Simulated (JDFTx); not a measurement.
The system is BaHCl.

```
CELL_PARAMETERS angstrom
4.40800 0.00000 0.00000
0.00000 4.40800 0.00000
0.00000 0.00000 7.20200
ATOMIC_POSITIONS crystal
Ba 0.50000 0.00000 0.78500
Ba 0.00000 0.50000 0.21500
Cl 0.50000 0.00000 0.35000
Cl 0.00000 0.50000 0.65000
H 0.50000 0.50000 0.00000
H 0.00000 0.00000 0.00000
```

```yaml
Program: JDFTx 1.7.0 (patched build)
Task: relaxation of cell and atoms
Functional: LDA
Potentials_or_basis: PseudoDojo-SR-LDA-0.4.1-standard with smoothed tails
Cutoff: 1007 eV
Density_cutoff: 8055 eV
k_mesh: 5 × 5 × 3
Occupations: fermi-dirac, width 0.05 eV
Spin: no spin polarisation
```

At the start: pressure -2.9 GPa; volume 23.32 Å³/atom.

Question: Where does the relaxation end?

Answer: Over 10 steps the energy falls by 20.2 meV/atom and the volume is 21.48 Å³/atom (-7.9 %); space group P4/nmm (No. 129, to 0.05 Å).

Step by step:
```
step  energy change (eV)  largest force (eV/Å)  pressure (GPa)  volume (Å³)
   1              0.0000                0.2148           -2.90       139.94
   2             -0.0244                0.1741           -2.64       138.72
   3             -0.1168                0.0553           -0.48       130.53
   4             -0.1200                0.0202            0.17       128.48
   5             -0.1206                0.0070           -0.02       129.02
   6             -0.1207                0.0042           -0.02       129.01
   7             -0.1209                0.0071            0.00       128.92
   8             -0.1209                0.0025           -0.04       129.01
   9             -0.1209                0.0010            0.01       128.84
  10             -0.1209                0.0002            0.00       128.87
```

Final structure:
```
CELL_PARAMETERS angstrom
4.29172 0.00000 0.00000
0.00000 4.29172 0.00000
0.00000 0.00000 6.99662
ATOMIC_POSITIONS crystal
Ba 0.50000 0.00000 0.79006
Ba 0.00000 0.50000 0.20994
Cl 0.50000 0.00000 0.34289
Cl 0.00000 0.50000 0.65711
H 0.50000 0.50000 0.00000
H 0.00000 0.00000 0.00000
```

Caveat: this release of the barium file is off; the plane waves are those of the starting cell, so after so large a change of volume the result is rough.

The LDA cell relaxation behind this (6 atoms in its input) took 9.2 min (wall time) on 2 threads of Arm Neoverse V1. Launch command: `jdftx -c 2 -i BaHCl.in -o BaHCl.out`. The host was shared with other jobs.
